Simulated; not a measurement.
O-17 NMR of the central transition in LuVO4

Cell: a structure deposited in the COD, atoms as given.

Space group I4_1/amd:1 (No. 141); a = 7.0242, c = 6.2355 Å.

| site | Wyckoff | site symmetry | x | y | z |
| --- | --- | --- | --- | --- | --- |
| Lu | 4a | -4m2 | 0.0000 | 0.5000 | 0.2500 |
| V | 4b | -4m2 | 0.0000 | 0.0000 | 0.5000 |
| O | 16h | .m. | 0.0000 | 0.1860 | 0.3282 |

One atom of each set is listed; the run and its k-mesh use a cell of 12 atoms with edges of 5.86, 5.86, 5.86 Å.

The numbers come from a DFT calculation (PBE, plane waves and PAW, scalar-relativistic, 420 eV cutoff, Γ-centred 5×5×5 k-points, Fermi–Dirac smearing 0.02 eV).

O-17 has I = 5/2 and Q = -25.58 mb (Pyykkö 2018); at 14.1 T its Larmor frequency is ν₀ = 81.4 MHz. Only the quadrupole interaction is simulated: positions count from each site's isotropic chemical shift, and J coupling is left out, as are shift anisotropy and dipolar coupling, which fast spinning averages.

**Question.** Give C_Q, η, the quadrupolar product P_Q = |C_Q|(1 + η²/3)^½, the second-order isotropic shift and the breadth of the pattern (fast magic-angle spinning) for each O site.

**Answer.** 

```
site                              first shell  C_Q (MHz)     η  P_Q (MHz)  δ_QIS (ppm)  breadth (kHz)
   O  1 V at 1.69 Å; also 2 Lu at 2.26–2.43 Å       1.23  0.70       1.33        -1.60          0.298
```

δ_QIS = −(ν_Q²/30ν₀²)[I(I+1) − 3/4](1 + η²/3) × 10⁶ ppm with ν_Q = 3|C_Q|/[2I(2I−1)]; it falls as 1/B₀² in ppm, and the breadth as 1/B₀ in kHz.

The calculated pressure of 6 GPa (PBE) comes partly from the unrelaxed atoms: it is 3.1 GPa once they are relaxed in the same cell. The largest force is 1.1 eV/Å, so the atoms aren't at the calculated equilibrium and relaxing them would move these values.

Of two timed runs behind this (inputs of 12 atoms), the shorter took 25 s of wall time and the longer 58 s, on one thread of Arm Neoverse V1. Launch command: `dft run input.yaml --threads 1 --pin off --max-ram 2560MiB --backend cpu --events-out ev --progress --plain --runs-dir out`. The hosts were shared with other jobs. The program was a development build.
